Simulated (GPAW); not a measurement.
Here is a GPAW 26.7.0 calculation.

Contents of run.py:

```python
from ase import Atoms
from ase.filters import FrechetCellFilter
from ase.io import write
from ase.optimize import BFGS
from gpaw import GPAW, PW, setup_paths

setup_paths.insert(0, '.')

atoms = Atoms(['W', 'W', 'Se', 'Se', 'S', 'S'],
              cell=[[3.2481130316, 0.0, 0.0],
                    [-1.6240565158, 2.8129483997, 0.0],
                    [0.0, 0.0, 13.4587627587]],
              scaled_positions=[[0.6666666667, 0.3333333333, 0.74315336],
                                [0.3333333333, 0.6666666667, 0.25684664],
                                [0.6666666667, 0.3333333333, 0.13072411],
                                [0.3333333333, 0.6666666667, 0.86927589],
                                [0.3333333333, 0.6666666667, 0.62976207],
                                [0.6666666667, 0.3333333333, 0.37023793]],
              pbc=True)

calc = GPAW(mode=PW(600),
            xc='PBEsol',
            kpts={'size': (6, 6, 2), 'gamma': True},
            occupations={'name': 'fermi-dirac', 'width': 0.05},
            nbands=46,
            convergence={'density': 1e-05, 'forces': 0.0001},
            maxiter=150,
            txt='gpaw.txt')
atoms.calc = calc
opt = BFGS(FrechetCellFilter(atoms), trajectory='relax.traj', logfile='-')
done = opt.run(fmax=0.02, steps=60)
calc.write('gs.gpw')
write('result.traj', atoms)
print('Converged:', done)
print('Cell:', atoms.cell.cellpar().round(4))
print('Volume:', round(atoms.get_volume(), 4))
print(atoms.get_scaled_positions().round(5))
```

Potentials or basis: PAW data sets generated in the run's folder for this functional, pw.

Command:

```bash
$ gpaw-setup -f PBEsol S Se W
$ OMP_NUM_THREADS=1 python run.py
```

**Question.** What does it give for the relaxed cell?

**Answer.** a = 3.207 Å, b = 3.207 Å, c = 12.965 Å, α = 90.00°, β = 90.00°, γ = 120.00°.

**Question.** Predict the relaxed volume.

**Answer.** 19.24 Å³/atom.

**Question.** Predict the band gap on the k mesh.

**Answer.** 0.94 eV, indirect (least direct gap 1.74 eV).

Step by step:
| step | energy change (eV) | largest force (eV/Å) | pressure (GPa) | volume (Å³) |
| --- | --- | --- | --- | --- |
| 1 | 0.0000 | 0.1121 | -2.73 | 122.97 |
| 2 | -0.0058 | 0.0394 | -2.29 | 122.66 |
| 3 | -0.0215 | 0.2446 | -0.18 | 121.04 |
| 4 | -0.0250 | 0.2306 | 0.09 | 120.63 |
| 5 | -0.0324 | 0.1024 | 0.26 | 119.56 |
| 6 | -0.0330 | 0.0430 | 0.01 | 119.55 |
| 7 | -0.0331 | 0.0120 | -0.13 | 119.58 |
| 8 | -0.0332 | 0.0101 | -0.19 | 119.58 |
| 9 | -0.0335 | 0.0464 | -0.31 | 119.50 |
| 10 | -0.0341 | 0.0947 | -0.45 | 119.23 |
| 11 | -0.0355 | 0.1643 | -0.63 | 118.42 |
| 12 | -0.0375 | 0.2115 | -0.69 | 116.85 |
| 13 | -0.0391 | 0.1638 | -0.47 | 115.67 |
| 14 | -0.0404 | 0.0469 | -0.11 | 115.31 |
| 15 | -0.0406 | 0.0073 | 0.00 | 115.46 |

Caveat: the real-space grid changes only in steps as the cell moves; spin-orbit coupling is left out, which moves the levels of the heavy elements; this functional lacks dispersion, which binds the layers, so the pressure and a relaxed spacing across them are unreliable. A k mesh can miss the band edges.

Time and hardware: the PBEsol cell relaxation behind this (6 atoms in its input) took 9.6 min on one thread of Arm Neoverse V2. The host was shared, so the time is rough.
